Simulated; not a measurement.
Energy ranking of BaNa2 structures

All numbers below come from DFT PBE, scalar-relativistic, plane waves, PAW. Settings: cutoff 420 eV, Γ-centred meshes no coarser than 0.19 Å⁻¹ for metals and 0.3 Å⁻¹ for insulators (2π included), Gaussian smearing.

Temperature and zero-point effects are left out. The comparison covers the computed candidates alone. The k mesh leaves about 4 meV/atom of noise in metals. No run is spin-polarised.

```csv
#,started from,space group,atoms,V (Å³/atom),ΔE (meV/atom),gap on mesh (eV)
1,database cell,P6_3/mmc (No. 194),12,45.6,0,0.00
2,cubic Laves (C15) type,Fd-3m (No. 227),6,45.6,9,0.00
3,sites of a reported ThCu2 cell,P6/mmm (No. 191),3,47.4,37,0.00
4,ThSi2 type,I4_1/amd (No. 141),6,48.8,74,0.00
5,fluorite type,Fm-3m (No. 225),3,59.8,334,0.00
```

The lowest structure: Space group P6_3/mmc (No. 194), hexagonal, a = 7.300 Å, c = 11.850 Å. Around Na on Wyckoff site a (2 atoms of the primitive cell) lie 6 Na at 3.65 Å and 6 Ba at 4.28 Å; Na on Wyckoff site h (6 atoms of the primitive cell) has 6 Na at 3.60–3.70 Å and 6 Ba at 4.23–4.28 Å; Ba has 12 Na at 4.23–4.28 Å and 4 Ba at 4.46–4.47 Å. Its energy against the elements is -0.02 eV/atom. Formation energies are uncorrected and refer to the lowest elemental structures computed at the same level.

```
Na Ba
1.0
     7.30018    0.00000    0.00000
    -3.65009    6.32214    0.00000
     0.00000    0.00000   11.85013
Na Ba
8 4
Cartesian
  0.0000 0.0000 0.0000
  0.0000 0.0000 5.9251
  3.6501 4.1847 2.9625
  -1.7990 5.2534 8.8876
  1.8511 1.0687 2.9625
  0.0000 2.1375 8.8876
  5.4491 1.0687 2.9625
  1.7990 5.2534 8.8876
  0.0000 4.2148 0.7269
  3.6501 2.1074 6.6519
  0.0000 4.2148 5.1982
  3.6501 2.1074 11.1233
```

The second: Space group Fd-3m (No. 227), cubic, a = 10.303 Å. Around Na lie 6 Na at 3.64 Å and 6 Ba at 4.27 Å; Ba is coordinated by 12 Na at 4.27 Å and 4 Ba at 4.46 Å.

Timing: 9 of the runs behind this needed 2.2 s to 4.6 min of wall time each (median 27 s), on one thread of various Arm Neoverse and Intel Xeon processors (where recorded). Launch command of the longest: `dft run input.yaml --threads 1 --pin off --max-ram 2560MiB --backend cpu --events-out ev --progress --plain --runs-dir out`. Some hosts were shared with other jobs. The program was a development build.
